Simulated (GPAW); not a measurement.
Sn:

```xyz
1
Lattice="-1.8947 1.8947 1.8947 1.8947 -1.8947 1.8947 1.8947 1.8947 -1.8947" Properties=species:S:1:pos:R:3 pbc="T T T"
Sn    0.0000    0.0000    0.0000
```

This isn't the form of Sn at room conditions, which is tetragonal (white tin).

```yaml
Program: GPAW 26.7.0
Task: relaxation of cell and atoms
Functional: PBE
Dispersion: D4
Potentials_or_basis: GPAW PAW data sets (gpaw-data 1.2.1)
Cutoff: 600 eV
Basis: pw
k_mesh: 10 × 10 × 10
Occupations: fermi-dirac, width 0.05 eV
Spin: no spin polarisation
```

At the start: pressure -1.9 GPa; volume 27.20 Å³/atom.

Question: Where does the relaxation end?

Answer: Over 3 steps the energy falls by 7.2 meV/atom and the volume is 26.04 Å³/atom (-4.3 %); space group Im-3m (No. 229, to 0.05 Å).

The path:
```
step  energy change (eV)  largest force (eV/Å)  pressure (GPa)  volume (Å³)
   1              0.0000                0.0000           -1.93        27.20
   2             -0.0039                0.0000           -1.33        26.83
   3             -0.0072                0.0000            0.10        26.04
```

Final structure:
```
Sn
1.0
    -1.86725    1.86725    1.86725
     1.86725   -1.86725    1.86725
     1.86725    1.86725   -1.86725
Sn
1
Direct
  0.00000 0.00000 0.00000
```

Caveat: the real-space grid changes only in steps as the cell moves; pairwise dispersion overbinds metals, which lowers pressure and volume.

Run time: the PBE+D4 cell relaxation behind this took 43 s on one thread of Arm Neoverse N1. The host was shared, so the time is rough.
